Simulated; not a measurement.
# Is this Ti₆O structure a true minimum?

It was relaxed at this level from a cell as deposited in COD.

Theory: DFT PBE, scalar-relativistic, plane waves, PAW. Settings: cutoff 420 eV, Γ-centred mesh 12×12×8 on the computed 7-atom cell, Gaussian smearing of 0.10 eV; no spin polarisation.

The cell below (7 atoms, space group P-31m (No. 162)) is relaxed within its symmetry.

```cif
data_structure
_symmetry_space_group_name_H-M 'P 1'
_symmetry_Int_Tables_number 1
_cell_length_a 5.1143
_cell_length_b 5.1143
_cell_length_c 4.7492
_cell_angle_alpha 90.000
_cell_angle_beta 90.000
_cell_angle_gamma 120.000
_cell_volume 107.58
loop_
_atom_site_label
_atom_site_type_symbol
_atom_site_fract_x
_atom_site_fract_y
_atom_site_fract_z
_atom_site_occupancy
Ti1 Ti 0.33120 0.00000 0.26018 1
Ti2 Ti 0.00000 0.33120 0.26018 1
Ti3 Ti 0.66880 0.66880 0.26018 1
Ti4 Ti 0.00000 0.66880 0.73982 1
Ti5 Ti 0.66880 0.00000 0.73982 1
Ti6 Ti 0.33120 0.33120 0.73982 1
O1 O 0.00000 0.00000 0.00000 1
```

For the test it was strained at random (σ = 1.5 % a component), the atoms were moved at random (σ = 0.15 Å), and all was relaxed again on a coarse 6×6×6 mesh (in the run’s order of axes) with 0.20 eV smearing, with no symmetry imposed.

Q: What happens?

A: It returns, within 1 meV/atom of the unmoved cell on that mesh and with the same symmetry when read at 0.1 Å (C2/m at 0.01 Å, so small strains and shifts remain). So it is stable against the distortions that fit this cell and that this random move excites. Modes that don't fit the cell aren't tested.

Wall time of the runs with 7 atoms in the input, where recorded: PBE single point, 2.6 s; PBE cell relaxation (2 runs), 49 to 96 s each. They ran on one thread of AMD EPYC 9R45 (Zen 5). Launch command: `dft run input.yaml --threads 1 --pin off --max-ram 2560MiB --backend cpu --events-out ev --progress --plain --runs-dir out`. This isn't a like-for-like benchmark. The hosts were shared, so the times are rough. The program was a development build.
